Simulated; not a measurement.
CaMn2As2: the effect of target pressure

CaMn2As2:

```
As Mn Ca
1.0
     4.00034    0.00000    0.00000
    -2.00017    3.46439    0.00000
     0.00000    0.00000    6.99554
As Mn Ca
2 2 1
Direct
  0.33333 0.66667 0.27090
  0.66667 0.33333 0.72910
  0.66667 0.33333 0.38413
  0.33333 0.66667 0.61587
  0.00000 0.00000 0.00000
```

The cell is a database's computed one.

Alike in all runs:

* Program: an electronic-structure code
* Task: relaxation of cell and atoms
* Functional: PBEsol
* Potentials or basis: built-in PAW
* Cutoff: 420 eV (not typed: the program's choice for these potentials)
* k mesh: 8 × 8 × 4
* Occupations: fermi-dirac, width 0.05 eV
* Spin: collinear spin, ferromagnetic start
* Starting moments: [0.0, 0.0, 4.0, 4.0, 0.0] μB

Each run relaxes the cell or the atoms first.

```tsv
target pressure	relaxed volume (Å³/atom)	moment (μB)
0 GPa	18.08	4.39
2 GPa	?	?
5 GPa	17.10	4.06
10 GPa	16.35	3.77
20 GPa	15.27	3.50
30 GPa	14.47	3.34
```

Q: What does the run with target pressure 2 GPa give?

A: Relaxed volume 17.65 Å³/atom; moment 4.25 μB.

Worked out: In Murnaghan's law V^(-B') rises as a straight line in P. The other rows fit best with B' = 4.4, V0 = 18.08 Å³/atom and B0 = 79 GPa, which gives 17.65 Å³/atom at 2 GPa, against the run's 17.65. A parabola through the other rows of the moment, of slope -0.0641 μB per GPa there, gives 4.24 μB, against the run's 4.25.

Caveats: the plane-wave basis is chosen anew once the cell has moved, so the energies of steps on either side of that aren't comparable; only a ferromagnetic start was run, and an antiferromagnetic order may lie lower in energy; the PAW data sets come from PBE, with cores solved anew for the run's functional, which leaves a small shift of forces and pressure; the volume moved by over 15 % (some runs).

Run times: 6 timed runs behind this (PBEsol cell relaxation; inputs of 5 atoms) took 1.9 to 2.3 min of wall time each (median 2.1 min), on one thread of Intel Xeon at 2.3 GHz. Launch command: `dft run input.yaml --threads 1 --pin off --max-ram 3584MiB --backend cpu --events-out ev --progress --plain --runs-dir out`. The hosts were shared, so the times are rough. The program was a development build.
